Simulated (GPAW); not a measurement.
Runs of GPAW 26.7.0 on CrB2. The structure is hexagonal, space group P6/mmm (No. 191). The conventional cell has a = 2.970 Å, b = 2.970 Å, c = 3.070 Å, α = 90.00°, β = 90.00°, γ = 120.00°. Around Cr (site symmetry 6/mmm) lie 12 B at 2.30 Å. Around B (site symmetry -6m2) lie 3 B at 1.71 Å. 

| task | level | potentials or basis | cell | cutoff (eV) | lines | response ecut | maxiter | response k mesh | response bands | mesh quality | gap on the mesh (eV) | moment (μB) |
| --- | --- | --- | --- | --- | --- | --- | --- | --- | --- | --- | --- | --- |
| magnons | LDA | the program's PAW data sets (release 1.2.1) made for this functional, pw | P6/mmm, 7.82 Å³/atom | 550 | 2 | 150 eV | 150 | 6 × 6 × 6 | 30 | coarse | none | 0.84 |
| magnons | LDA | the program's PAW data sets (release 1.2.1) made for this functional, pw | P6/mmm, 7.97 Å³/atom | 550 | 2 | 150 eV | 150 | 6 × 6 × 6 | 30 | coarse | none | (b) |
| single point | PBEsol | PAW data sets generated in the run's folder for this functional, pw | P6/mmm, 7.82 Å³/atom | 600 | - | - | 120 | - | - | not flagged | none | (a) |
| magnons | LDA | the program's PAW data sets (release 1.2.1) made for this functional, pw | P6/mmm, 7.5 Å³/atom | 550 | 2 | 150 eV | 150 | 6 × 6 × 6 | 30 | coarse | none | 0.76 |
| magnons | LDA | the program's PAW data sets (release 1.2.1) made for this functional, pw | P6/mmm, 7.66 Å³/atom | 550 | 2 | 150 eV | 150 | 6 × 6 × 6 | 30 | coarse | none | 0.80 |

Alike in all rows: spin collinear, ferromagnetic start; k mesh 8 × 8 × 7; smearing fermi-dirac 0.05 eV.

Problem. Fill in the values left out.

Solution. (a) 1.17; (b) 0.92.

Caveats: some runs use coarse meshes; the moment fell far below its start of 4 μB, so a state of higher moment may lie lower in energy; a cell with one magnetic atom can't hold antiferromagnetic order, which such compounds often take; the number of bands moves the energies at small q by some ten meV (some runs); the exchange constants hang on this mesh and on the site radius (some runs); magnon energies are noisy on this mesh (some runs); the cutoff is short for stress and forces, so pressures can be off by a GPa or more (some runs).

A gap of «none» marks a metal or a gap under the smearing width.

Time and hardware: 5 timed runs behind this (inputs of 3 atoms) needed 19 s to 2.5 min of wall time each (median 1.9 min), on one thread of Arm Neoverse V1 or Intel Xeon 6975P-C (Granite Rapids). Among them: PBEsol single point, 19 s. The hosts were shared, so the times are rough.
